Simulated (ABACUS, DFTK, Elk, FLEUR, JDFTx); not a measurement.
**Equation of state of MgSe under PBEsol**

```
Se Mg
1.0
     0.00000    2.72550    2.72550
     2.72550    0.00000    2.72550
     2.72550    2.72550    0.00000
Se Mg
1 1
Direct
  0.50000 0.50000 0.50000
  0.00000 0.00000 0.00000
```

The cell was scaled at fixed shape and fractions and run with JDFTx, PseudoDojo-SR-PBEsol-0.4.1-standard with smoothed tails, cutoff 1170 eV; PBEsol, k mesh 8 × 8 × 8 on the cell of 2 atoms, fermi-dirac occupations of 0.05 eV, no spin polarisation, no spin-orbit coupling. Energies are those that the program minimises, any entropy of the smearing included.

| V (Å³/atom) | energy over the lowest row (meV/atom) |
| --- | --- |
| 19.0312 | 16.397 |
| 19.4361 | ? |
| 19.8410 | 1.701 |
| 20.2460 | 0.000 |
| 20.6509 | 1.571 |
| 21.0558 | 6.103 |
| 21.4607 | 13.307 |

Fit the third-order Birch-Murnaghan form, give V0, B0 and B′, and predict the energy left open.

With y = (V0/V)^(2/3), E = E0 + (9 V0 B0/16) [(y - 1)³ B′ + (y - 1)² (6 - 4y)]. Least squares through the rows shown give V0 = 20.2471 Å³/atom, E0 = -0.002 meV, B0 = 64.76 GPa (1 eV/Å³ = 160.218 GPa) and B′ = 4.12, with a largest miss of 0.002 meV. At V = 19.4361 the form with these constants gives 7.037 meV; the run gave 7.034 meV an atom. Other set-ups at this level, from all their volumes (Å³/atom, GPa): ABACUS, PseudoDojo NC SR 0.4.1 PBEsol standard, plane waves: V0 20.247, B0 64.76; DFTK, PseudoDojo SR PBEsol 0.4.1 standard (PBEsol): V0 20.248, B0 64.73; Elk, all-electron APW+lo, large basis: V0 20.230, B0 64.8; FLEUR, all-electron, FLAPW: V0 20.229, B0 64.79.

Wall times with 2 atoms in the input, where recorded: PBEsol single point in Elk, 2.3 min on 4 threads of Intel Xeon Platinum 8375C (Ice Lake). The times give a sense of scale. The hosts were shared with other jobs, which can slow a run.
